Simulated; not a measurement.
## A sheet of ZrCl$_{2}$ under strain

A free-standing layer, 3 atoms in a cell of 3.376 × 3.376 Å at 120° (P-6m2), 3.44 Å between its outer nuclei. The program: PBE+D3(BJ), PAW, 420 eV, 9×9×1 mesh. It is strained by x per cent equally along both axes, atoms relaxed; y is the tensile stress along x per length. The small cell can't ripple, as a free sheet would under compression.

```tsv
x (%)	y (N/m)
-4.0	-4.85
-2.0	-2.21
0.0	0.00
2.0	1.84
4.0	?
7.0	5.31
```

**Question.** Fit y = c1 x + c2 x² to the other rows, give the stiffness, and predict the missing row.

**Answer.** Least squares on the rows shown. y = 1.041 x − 0.04071 x². The stiffness C11 + C12 is 100 c1 = 104 N/m, and the parabola would peak at x = 13 %, far outside the rows, so that is no strength. At x = 4.0 the fit asked for gives 3.51 N/m. The run gave 3.41 N/m, so the fit is 0.10 N/m too high, a small miss on the scale of the series.

Cost: 7 of the runs behind this (inputs of 3 atoms) took 27 to 53 s of wall time each (median 32 s), on one thread of Arm Neoverse V1 (where recorded). Some hosts were shared with other jobs. The program was a development build.
